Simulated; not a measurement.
# MoSe₂: a line through an energy map

Aim: follow the energy of MoSe2 (P6_3/mmc, No. 194; 6 atoms in the cell) along one coordinate, c/a of the conventional cell, with the other held at volume per atom = 19.47 Å³.

The COD entry's cell or inner coordinates are ideal or old and differ from later refinements, so a difference from it is no clean test against experiment.

Program: an electronic-structure code. Level of theory: DFT LDA+D3(BJ), scalar-relativistic, plane waves, PAW. These are calculated values, not measurements.

16 further runs of the same task are left out: 16 set aside as unsound or not needed.

## Step 1: Starting point

The structure is hexagonal, space group P6_3/mmc (No. 194). The conventional cell has a = 3.204 Å, b = 3.204 Å, c = 12.166 Å, α = 90.00°, β = 90.00°, γ = 120.00°. Mo (site symmetry -6m2) has 6 Se at 2.49 Å as nearest neighbours. Around Se (site symmetry 3m) lie 3 Mo at 2.49 Å.

Structure file:

```xyz
6
Lattice="3.2039 0.0000 0.0000 -1.6020 2.7747 0.0000 0.0000 0.0000 12.1661" Properties=species:S:1:pos:R:3 pbc="T T T"
Mo    0.0000    1.8498    3.0415
Mo    1.6020    0.9249    9.1246
Se    0.0000    1.8498    7.4617
Se    1.6020    0.9249    1.3787
Se    0.0000    1.8498   10.7874
Se    1.6020    0.9249    4.7044
```

It is the result of an earlier relaxation at this level (volume 18.03 Å³/atom; gap on the mesh: 0.48 eV).

## Step 2: Plan of the line

The energy is mapped over volume and the cell's shape.

- volume per atom: 7 values from 16.58 to 19.47 Å³
- c/a of the conventional cell: 7 values from 3.505 to 4.114

Nothing else is relaxed (fractional coordinates fixed). Energies count from the relaxed crystal. Points are written as (first, second).

## Step 3: Grid point (19.47 Å³, 3.505)

input.yaml

```yaml
crystal:
  lattice:
    - [3.3762171315, 0.0, 0.0]
    - [-1.6881085658, 2.9238898046, 0.0]
    - [0.0, 0.0, 11.8326281808]
  atoms:
    - { symbol: Mo, position: [0.3333333333, 0.6666666667, 0.25] }
    - { symbol: Mo, position: [0.6666666667, 0.3333333333, 0.75] }
    - { symbol: Se, position: [0.3333333333, 0.6666666667, 0.6133208416] }
    - { symbol: Se, position: [0.6666666667, 0.3333333333, 0.1133208416] }
    - { symbol: Se, position: [0.3333333333, 0.6666666667, 0.8866791584] }
    - { symbol: Se, position: [0.6666666667, 0.3333333333, 0.3866791584] }
basis:
  ecutwfc: 420
kpoints:
  mp_grid: { grid: [15, 15, 4] }
hamiltonian:
  xc: lda
  pseudopotentials: { kind: paw, paw: { folder: soft_1 } }
  dispersion: d3bj
scf:
  occupations: { method: gaussian, width: 0.05 }
output:
  forces: true
  stress: true
  eigenvalues: true
```

Started as:

```console
$ dft run input.yaml --threads 2 --pin off --max-ram 4096MiB --backend cpu --events-out ev --progress --plain --runs-dir out
```

Output, cut to the lines that bear on the results:

```text
Warning: <dir> the record states the generating functional pbe (its physics header spells it `PBE`), which answers neither for hamiltonian.xc's functional nor for the lda family's — results may be inconsistent (PPs are generated against a specific XC)
[...]
Warning: the engine holds no damping parameters fitted to this dispersion correction and functional, so the run takes those fitted to pbe (hamiltonian.dispersion, under Limitations)
Warning: RAYON_NUM_THREADS=2 ignored (pool sized by the plan → 2); use --threads N
[...]
Pseudopotentials: kind: paw
Pseudopotential: Mo, paw, valence charge 14, recommended cutoff 420 eV (normal), <dir>
Pseudopotential: Se, paw, valence charge 16, recommended cutoff 420 eV (normal), <dir>
Functional definition: SPW92
[...]
Crystal: 6 atoms, lattice volume = 116.808 Å³
Basis set: ecut = 420 eV, 2283 PW (Γ)
Bands: 56, of which v1, the nominal top of the filled ones, is band 46 counted from 1 (45 counted from 0)
Symmetry: 24 space group operations
Space group: P63/mmc (ITA 194), of the structure as read, at distance tolerance 4.9e-5 Å
k-points: 81 of 900
[...]
SCF iter   1: F=—  HF=-31227.043826 eV  |F-HF|=—  |Δ(HF+E_count)|=         —  Δρ=4.37e-2  dr2=3.76e0  ethr=3.10e-3  ⟨swp⟩=6.5  Hψ=15979  notcnv=0  defer=2
[...]
SCF iter   9: F=-31225.790074 eV  HF=-31225.790074 eV  |F-HF|=3.78e-9  |Δ(HF+E_count)|=   3.43e-8  Δρ=5.04e-6  dr2=1.54e-8  ethr=1.09e-10  ⟨swp⟩=10.1  Hψ=17515  notcnv=0
[...]
SCF converged after 9 iterations
Free energy (F): -31225.790074 eV
[...]
E sigma→0 (E₀):  -31225.790074 eV
Fermi energy:    13.063428 eV
[...]
--- Forces (eV/Å), atoms counted from 1 ---
  atom   1  Mo    -0.00000000     0.00000000     0.00000000
  atom   2  Mo     0.00000000    -0.00000000     0.00000000
  atom   3  Se     0.00000000    -0.00000000     0.30541053
  atom   4  Se    -0.00000000    -0.00000000     0.30541053
  atom   5  Se     0.00000000    -0.00000000    -0.30541053
  atom   6  Se    -0.00000000     0.00000000    -0.30541053
[...]
--- Stress (GPa, compression-positive) ---
      -12.274783      -0.000000       0.000000
       -0.000000     -12.274783       0.000000
        0.000000       0.000000      -1.493319
  P = ⅓ Tr σ = -8.6810 GPa (-86.810 kbar)
--- Band table (eV; the first three rows and the last of 81) ---
[...]
```

Run time: 28 s. Hardware: 2 threads of Arm Neoverse N1, shared host; peak memory 0.63 GiB.

On the map this point reads 78 meV/atom.

## Step 4: Changing settings: hubbard.sites [{species: Mo, l: d, u_eff: 2.0}], hubbard.double_counting fll

input.yaml, as its differences from that of step 3:

```diff
@@ -20,2 +20,3 @@
   dispersion: d3bj
+  hubbard: { sites: [{ species: Mo, l: d, u_eff: 2.0 }], double_counting: fll }
 scf:
@@ -24,3 +25,3 @@
   forces: true
+  eigenvalues: true
   stress: true
-  eigenvalues: true
```

Started as:

```console
$ dft run input.yaml --threads 2 --pin off --max-ram 4096MiB --backend cpu --events-out ev --progress --plain --runs-dir out
```

Output, cut to the lines that bear on the results:

```text
Warning: <dir> the record states the generating functional pbe (its physics header spells it `PBE`), which answers neither for hamiltonian.xc's functional nor for the lda family's — results may be inconsistent (PPs are generated against a specific XC)
[...]
Warning: the engine holds no damping parameters fitted to this dispersion correction and functional, so the run takes those fitted to pbe (hamiltonian.dispersion, under Limitations)
Warning: RAYON_NUM_THREADS=2 ignored (pool sized by the plan → 2); use --threads N
Mo: projections on atomic orbitals take those of the free atom [Ar 3d10] 4s2 4p6 4d5 5s1, of charge +0.00 (hamiltonian.pseudopotentials.projection_atoms); the dataset's partial waves leave at most 6.0e-6 of an orbital's norm unspanned inside its sphere
Se: projections on atomic orbitals take those of the free atom [Ar] 3d10 4s2 4p4, of charge +0.00 (hamiltonian.pseudopotentials.projection_atoms); the dataset's partial waves leave at most 2.3e-6 of an orbital's norm unspanned inside its sphere
[...]
Pseudopotentials: kind: paw
[...]
k-points: 81 of 900
[...]
SCF iter   1: F=—  HF=-31221.978405 eV  |F-HF|=—  |Δ(HF+E_count)|=         —  Δρ=4.39e-2  dr2=3.47e0  ethr=3.10e-3  ⟨swp⟩=6.5  Hψ=15972  notcnv=0  defer=1
[...]
SCF iter  10: F=-31220.834167 eV  HF=-31220.834167 eV  |F-HF|=6.77e-10  |Δ(HF+E_count)|=   2.65e-8  Δρ=4.60e-6  dr2=1.38e-8  ethr=1.09e-10  ⟨swp⟩=10.9  Hψ=19000  notcnv=0
[...]
SCF converged after 10 iterations
Free energy (F): -31220.834167 eV
[...]
E sigma→0 (E₀):  -31220.834167 eV
Entropy (-TS):   -0.000000 eV (-0.000 meV/atom)
Fermi energy:    12.962637 eV
[...]
--- Forces (eV/Å), atoms counted from 1 ---
  atom   1  Mo    -0.00000000     0.00000000     0.00000000
  atom   2  Mo     0.00000000    -0.00000000     0.00000000
  atom   3  Se     0.00000000    -0.00000000     0.30921724
  atom   4  Se    -0.00000000     0.00000000     0.30921724
  atom   5  Se     0.00000000     0.00000000    -0.30921724
  atom   6  Se    -0.00000000     0.00000000    -0.30921724
[...]
--- Stress (GPa, compression-positive) ---
      -12.360353      -0.000000       0.000000
       -0.000000     -12.360353       0.000000
        0.000000       0.000000      -1.650348
  P = ⅓ Tr σ = -8.7904 GPa (-87.904 kbar)
--- Band table (eV; the first three rows and the last of 81) ---
[...]
Occupation matrices written to <dir>
```

Run time: 36 s. Hardware: 2 threads of Arm Neoverse N1, shared host; peak memory 0.91 GiB.

```csv
run,ending,energy change,pressure (GPa),gap (eV),force (eV/Å),cycles,time
step 3,converged,0,-8.7,0.35,0.31,9,28 s
variant,converged,+826.0 meV/atom (U changed: no physical gain or loss),-8.8,0.27,0.31,10,36 s
```

Changing the Hubbard U moves the energy by +826.0 meV/atom, and the gap on the mesh goes from 0.35 to 0.27 eV. The U term adds an energy of its own, so the shift says nothing about which run is better. Cost: 10 SCF cycles against 9.

## Step 5: The run at (19.47 Å³, 3.600)

input.yaml, as its differences from that of step 3:

```diff
@@ -2,5 +2,5 @@
   lattice:
-    - [3.3762171315, 0.0, 0.0]
-    - [-1.6881085658, 2.9238898046, 0.0]
-    - [0.0, 0.0, 11.8326281808]
+    - [3.3462822599, 0.0, 0.0]
+    - [-1.6731411299, 2.8979654453, 0.0]
+    - [0.0, 0.0, 12.0452776227]
   atoms:
```

Started as:

```console
$ dft run input.yaml --threads 2 --pin off --max-ram 4096MiB --backend cpu --events-out ev --progress --plain --runs-dir out
```

Output, cut to the lines that bear on the results:

```text
[...]
SCF converged after 8 iterations
Free energy (F): -31225.901645 eV
[...]
E sigma→0 (E₀):  -31225.901645 eV
Fermi energy:    12.995853 eV
[...]
--- Forces (eV/Å), atoms counted from 1 ---
  atom   1  Mo     0.00000000     0.00000000     0.00000000
  atom   2  Mo     0.00000000    -0.00000000     0.00000000
  atom   3  Se    -0.00000000     0.00000000     0.55962922
  atom   4  Se    -0.00000000     0.00000000     0.55962922
  atom   5  Se    -0.00000000     0.00000000    -0.55962922
  atom   6  Se     0.00000000     0.00000000    -0.55962922
[...]
--- Stress (GPa, compression-positive) ---
      -11.457853       0.000000       0.000000
       -0.000000     -11.457853       0.000000
        0.000000       0.000000      -5.054899
  P = ⅓ Tr σ = -9.3235 GPa (-93.235 kbar)
--- Band table (eV; the first three rows and the last of 81) ---
[...]
```

Run time: 28 s. Hardware: 2 threads of Arm Neoverse N1, shared host; peak memory 0.63 GiB.

Energy on the map's scale: 59 meV/atom.

## Step 6: Grid point (19.47 Å³, 3.697)

input.yaml, as its differences from that of step 5:

```diff
@@ -2,5 +2,5 @@
   lattice:
-    - [3.3462822599, 0.0, 0.0]
-    - [-1.6731411299, 2.8979654453, 0.0]
-    - [0.0, 0.0, 12.0452776227]
+    - [3.3166037406, 0.0, 0.0]
+    - [-1.6583018703, 2.8722630936, 0.0]
+    - [0.0, 0.0, 12.2618156892]
   atoms:
```

Started as:

```console
$ dft run input.yaml --threads 2 --pin off --max-ram 4096MiB --backend cpu --events-out ev --progress --plain --runs-dir out
```

Output, cut to the lines that bear on the results:

```text
[...]
SCF converged after 8 iterations
Free energy (F): -31225.956406 eV
[...]
E sigma→0 (E₀):  -31225.956406 eV
Fermi energy:    12.887461 eV
[...]
--- Forces (eV/Å), atoms counted from 1 ---
  atom   1  Mo     0.00000000    -0.00000000     0.00000000
  atom   2  Mo     0.00000000     0.00000000     0.00000000
  atom   3  Se     0.00000000    -0.00000000     0.81430320
  atom   4  Se    -0.00000000     0.00000000     0.81430320
  atom   5  Se     0.00000000    -0.00000000    -0.81430320
  atom   6  Se     0.00000000     0.00000000    -0.81430320
[...]
--- Stress (GPa, compression-positive) ---
      -10.586023       0.000000       0.000000
        0.000000     -10.586023       0.000000
        0.000000       0.000000      -8.556569
  P = ⅓ Tr σ = -9.9095 GPa (-99.095 kbar)
--- Band table (eV; the first three rows and the last of 81) ---
[...]
```

Wall time 29 s (2 threads of Arm Neoverse N1, shared host); peak memory 0.63 GiB.

That is 50 meV/atom from the zero.

(Continued in part 2 of 2.)
